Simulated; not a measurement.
# Charge transition levels of the Na on the Cd site in CdTe, term by term

Computed with DFT PBE, scalar-relativistic, plane waves, PAW. Settings: 420 eV cutoff, 2×2×2 k-mesh, Gaussian smearing of 0.01 eV, collinear spin in charge 0 alone.

Host crystal, relaxed:

```
Cd Te
1.0
     0.00000    3.30963    3.30963
     3.30963    0.00000    3.30963
     3.30963    3.30963    0.00000
Cd Te
1 1
Direct
  0.00000 0.00000 0.00000
  0.75000 0.75000 0.75000
```

The Na on the Cd site was set at (0.000, 0.000, 0.000) of the host cell, in a supercell of 54 sites (1958 Å³), relaxed at fixed cell in each charge q, from a start with the atoms near it displaced at random. The host's Kohn–Sham gap is 0.58 eV and its static dielectric constant 12.6 (mean). For each charge: the supercell's free energy over the neutral one with q electrons exchanged at the valence band top, F(q) − F(0) + qE_v; the image-charge term; and the term that aligns the potential far from the defect with the host's.

Spin-orbit coupling is left out, which matters for the bands and energies of heavy elements.

| q | F(q) − F(0) + qE_v (eV) | image charge (eV) | alignment (eV) |
| --- | --- | --- | --- |
| 0 | 0.000 | 0.000 | 0.000 |
| -1 | -0.129 | 0.132 | 0.114 |

Problem. Add the terms and find the levels between neighbouring charges, ε(q/q′) = [A(q′) − A(q)]/(q − q′), with and without the two corrections.

Solution. A(q): 0.000 eV for 0, 0.117 eV for -1.
| level | corrected (eV over E_v) | uncorrected (eV) |
| --- | --- | --- |
| (0/-1) | 0.12 | -0.13 |

As a check, a point charge in a simple cubic cell of this volume has q²αe²/(2εL) = 0.130 q² eV (e² = 14.40 eV Å, α = 2.837, L = 12.51 Å); the shape of the real cell can change it somewhat. The term grows as q², so it pushes donor levels down and acceptor levels up.

Problem. Which of these charges is lowest with the Fermi level at the valence band top, at mid-gap and at the conduction band bottom?

Solution. The line A(q) + qE_F that lies lowest gives the charge: 0 at E_F = 0.00 eV, -1 at E_F = 0.29 eV, -1 at E_F = 0.58 eV. In charge 0 the cell has partly filled levels, from a carrier spread over the host's bands, a defect level that the small cell broadens into a band, or a degenerate defect level, so the levels beside it are doubtful. Charges beyond those computed could lie lower near the band edges.

Problem. The neutral defect forms at 0.33 eV with atoms taken from and returned to the elements. What are the formation energies at those three Fermi levels, and what share of sites would hold the defect at 1200 K with E_F at mid-gap, if the host still stood at that temperature?

Solution. E_f = E_f(0) + A(q) + qE_F = 0.33, 0.16, -0.14 eV. With E_f this low the dilute formula fails: the defect would form in large numbers and pin the Fermi level, or these chemical potentials lie outside the host's range of stability. Both elements stand at their elemental potentials, a limit that the host or competing compounds often put out of reach. The small cell and the narrow Kohn–Sham gap leave errors of tenths of an eV or more.

Cost: 3 runs of about 85 core-minutes in all, on AMD EPYC 9R45 (Zen 5) (shared hosts).